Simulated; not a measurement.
Input and command of a plane-wave DFT calculation:

```yaml
crystal:
  lattice:
    - [-5.0606448874, 0.0, 0.0074576469]
    - [0.0, -2.9532442752, 0.0]
    - [2.1493210443, 0.0, 14.3305133054]
  atoms:
    - { symbol: Ti, position: [0.1713567914, 0.75, 0.3291050564] }
    - { symbol: Ti, position: [0.6713567914, 0.75, 0.8291050564] }
    - { symbol: Ti, position: [0.7423904927, 0.75, 0.0109829503] }
    - { symbol: Ti, position: [0.2423904927, 0.75, 0.5109829503] }
    - { symbol: Ti, position: [0.7576095073, 0.25, 0.4890170497] }
    - { symbol: Ti, position: [0.2576095073, 0.25, 0.9890170497] }
    - { symbol: Ti, position: [0.3286432086, 0.25, 0.1708949436] }
    - { symbol: Ti, position: [0.8286432086, 0.25, 0.6708949436] }
    - { symbol: O, position: [0.363493615, 0.25, 0.4222833664] }
    - { symbol: O, position: [0.863493615, 0.25, 0.9222833664] }
    - { symbol: O, position: [0.0375151766, 0.25, 0.2520831033] }
    - { symbol: O, position: [0.5375151766, 0.25, 0.7520831033] }
    - { symbol: O, position: [0.9002478743, 0.75, 0.414938514] }
    - { symbol: O, position: [0.4002478743, 0.75, 0.914938514] }
    - { symbol: O, position: [0.5997521257, 0.25, 0.085061486] }
    - { symbol: O, position: [0.0997521257, 0.25, 0.585061486] }
    - { symbol: O, position: [0.4624848234, 0.75, 0.2479168967] }
    - { symbol: O, position: [0.9624848234, 0.75, 0.7479168967] }
    - { symbol: O, position: [0.136506385, 0.75, 0.0777166336] }
    - { symbol: O, position: [0.636506385, 0.75, 0.5777166336] }
basis:
  ecutwfc: 420
kpoints:
  mp_grid: { grid: [7, 11, 3] }
hamiltonian:
  xc: pbesol
scf:
  occupations: { method: gaussian, width: 0.03 }
output:
  forces: true
  stress: true
  eigenvalues: true
  write_density: true
  write_potential: true
  elf: true
  volumetric_format: npy
```

```bash
dft run input.yaml --threads 2 --pin off --max-ram 5120MiB --backend cpu --events-out ev --progress --plain --runs-dir out
```

Processor: AMD EPYC 9R45 96-Core Processor (Zen 5), 2 threads, on a host shared with other jobs.

**Question.** Estimate time, memory and problem size.

**Answer.** About 21 s on 2 threads of AMD EPYC 9R45 96-Core Processor (Zen 5), with other jobs on the host, peak memory 1.3 GiB. It solves 104 bands at 66 k points (the mesh reduced by symmetry) with about 4151 plane waves, in 12 SCF iterations.
